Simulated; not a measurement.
## SrCd: strain energy, fitted

SrCd, Pm-3m, a = 3.980 Å. The structure is a COD entry; whether it is the stable form wasn't checked. The program: PBEsol, PAW, 420 eV, Γ-centred 14×14×14 mesh on 2 atoms, Gaussian smearing 0.10 eV; no spin polarisation. Series: shear of c along a, cell held, atoms fixed by symmetry; x is the strain in per cent (engineering shear). y is the free energy over the unstrained cell, V0 = 31.518 Å³/atom. Symmetry makes y even in x.

| x (%) | y (meV/atom) |
| --- | --- |
| 0.0 | 0.00 |
| 2.0 | 0.88 |
| 4.0 | 3.54 |
| 6.0 | ? |
| 8.0 | 14.42 |
| 12.0 | 32.82 |

Fit y = c2 x² + c4 x⁴ to the other rows, turn c2 into a modulus, and predict the missing energy.

Least squares on the rows shown. y = 0.22280 x² + 3.5669×10⁻⁵ x⁴. In eV per unit strain² c2 is 2.228; this is the shear stiffness (E = ½ C V0 γ²): 2 × 2.228 × 160.2 / (31.518) = 23 GPa. At x = 6.0 the fit asked for gives 8.07 meV/atom. The run gave 8.05 meV/atom, so the fit is 0.02 meV/atom too high, within twice the rms miss on the fitted rows (0.02 meV/atom).

Time and hardware: 6 of the runs behind this (PBEsol single point; inputs of 2 atoms) took 1.9 to 36 s of wall time each (median 26 s), on one thread of AMD EPYC 9R45 (Zen 5) or Intel Xeon Platinum 8488C (Sapphire Rapids). The hosts were shared, and the program was a development build.
